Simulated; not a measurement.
Wanted: the native input for a run.

```yaml
Task: relaxation of cell and atoms
Functional: Slater exchange only
Potentials_or_basis: all-electron LAPW, point nuclei
Density_cutoff: 1099 eV
Basis_error_allowed: 0.001 eV/atom
k_mesh: 9 × 9 × 9
Occupations: fermi-dirac, width 0.025 eV
Spin: no spin polarisation
Scf_mixing_preconditioner: kerker_dos
```

The system is SiOs.

```
Os Si
1.0
     2.93779    0.00000    0.00000
     0.00000    2.93779    0.00000
     0.00000    0.00000    2.93779
Os Si
1 1
Direct
  0.00000 0.00000 0.00000
  0.50000 0.50000 0.50000
```

The cell comes from a database or a generator and needn't be the stable form of this composition.

These files were run (other wordings do the same):

input.yaml

```yaml
crystal:
  lattice:
    - [2.937789, 0.0, 0.0]
    - [0.0, 2.937789, 0.0]
    - [0.0, 0.0, 2.937789]
  atoms:
    - { symbol: Os, position: [0.0, 0.0, 0.0] }
    - { symbol: Si, position: [0.5, 0.5, 0.5] }
kpoints:
  mp_grid: { grid: [9, 9, 9] }
scf:
  occupations: { method: fermi_dirac, width: 0.025 }
  mixing: { preconditioner: kerker_dos }
hamiltonian:
  xc: { exchange: slater, correlation: none }
  pseudopotentials:
    kind: all_electron
    lapw: { basis_error: 0.001 }
    nuclear_model: point
output:
  forces: true
  stress: true
relax:
  f_tol: 0.01
  max_steps: 60
  cell: {}
```

Potentials or basis: all-electron LAPW, point nuclei.

Run with:

```sh
$ dft run input.yaml --threads 1 --pin off --max-ram 2560MiB --backend cpu --events-out ev --progress --plain --runs-dir out
```

Results of the run:

```yaml
Relaxed_volume: 13.01 Å³/atom
Relaxed_cell: a = 2.963 Å, b = 2.963 Å, c = 2.963 Å, α = 90.00°, β = 90.00°, γ = 90.00°
Space_group_after_relaxing_to_0.05_Å: Pm-3m (No. 221)
Energy_gained_by_relaxing: 7.8 meV/atom
Ionic_steps: 5
Pressure_after_relaxing: 0.0 GPa
```

Run time: 25 s on 1 thread of Arm Neoverse V2, with other jobs on the host, peak memory 0.36 GiB.
